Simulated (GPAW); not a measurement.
Write an ASE script for GPAW 26.7.0 that does the following.

| Item | Value |
| --- | --- |
| Task | band structure |
| Functional | PBEsol |
| Potentials or basis | PAW data sets generated in the run's folder for this functional |
| Cutoff | 600 eV |
| Basis | pw |
| k mesh | 8 × 8 × 8 |
| Occupations | fermi-dirac, width 0.05 eV |
| Spin | spin-orbit coupling, no magnetisation |
| Maxiter | 150 |
| Band path | GXMGRX,MR |
| Band points | 60 |
| spin axis theta (degrees) | 90 |
| spin axis phi (degrees) | 0 |
| Soc after scf | second variation |

Crystal: NbRu.

```
Ru Nb
1.0
     3.18400    0.00000    0.00000
     0.00000    3.18400    0.00000
     0.00000    0.00000    3.18400
Ru Nb
1 1
Cartesian
  1.5920 1.5920 1.5920
  0.0000 0.0000 0.0000
```

The input as run:

run.py

```python
import numpy as np
from ase import Atoms
from ase.dft.bandgap import bandgap
from ase.io import write
from ase.units import GPa
from gpaw import GPAW, PW, setup_paths
from gpaw.spinorbit import soc_eigenstates

setup_paths.insert(0, '.')

atoms = Atoms(['Ru', 'Nb'],
              cell=[[3.184, 0.0, 0.0],
                    [0.0, 3.184, 0.0],
                    [0.0, 0.0, 3.184]],
              scaled_positions=[[0.5, 0.5, 0.5],
                                [0.0, 0.0, 0.0]],
              pbc=True)

calc = GPAW(mode=PW(600),
            xc='PBEsol',
            kpts={'size': (8, 8, 8), 'gamma': True},
            occupations={'name': 'fermi-dirac', 'width': 0.05},
            nbands=28,
            convergence={'density': 1e-05, 'energy': 1e-05},
            maxiter=150,
            txt='gpaw.txt')
atoms.calc = calc
energy = atoms.get_potential_energy()
forces = atoms.get_forces()
stress = atoms.get_stress()
calc.write('gs.gpw')
write('result.traj', atoms)
print(f'Energy: {energy:.6f} eV')
print('Forces (eV/A):')
print(forces.round(4))
print('Stress (GPa):', (stress / GPa).round(3))
print('Fermi level:', round(calc.get_fermi_level(), 4), 'eV')
print(f'Gap: {bandgap(calc)[0]:.4f} eV, direct: {bandgap(calc, direct=True)[0]:.4f} eV')

path = atoms.cell.bandpath('GXMGRX,MR', npoints=60, eps=1e-4)
bs_calc = calc.fixed_density(kpts=path, symmetry='off', nbands=40,
                             convergence={'bands': 'CBM+6.0', 'eigenstates': 1e-6}, txt='bands.txt')
bs = bs_calc.band_structure()
bs.write('bs.json')
print(f'Gap on the path: {bandgap(bs_calc)[0]:.4f} eV')

soc = soc_eigenstates(bs_calc, theta=90, phi=0)
np.savetxt('soc_bands.dat', soc.eigenvalues(), fmt='%.4f')
mesh = soc_eigenstates('gs.gpw', theta=90, phi=0)
np.savetxt('soc_mesh.dat', mesh.eigenvalues(), fmt='%.4f')
print('Fermi level with spin-orbit coupling:', round(mesh.fermi_level, 4), 'eV')
```

Potentials or basis: PAW data sets generated in the run's folder for this functional, pw.

Run with:

```console
$ gpaw-setup -f PBEsol Nb Ru
$ OMP_NUM_THREADS=1 python run.py
```

Results of the run:

- Pressure: -10.2 GPa
- Band gap along the path: none (metal or under the smearing width)

Caveat: spin-orbit coupling was added after a scalar SCF, so levels and gaps hold it while energy, forces, pressure and moments don't; this program's spin-orbit splittings come out too wide for heavy elements.

Run time: 23 s on 1 thread of AMD EPYC 9R45 96-Core Processor (Zen 5) (shared host), peak memory 0.3 GiB.
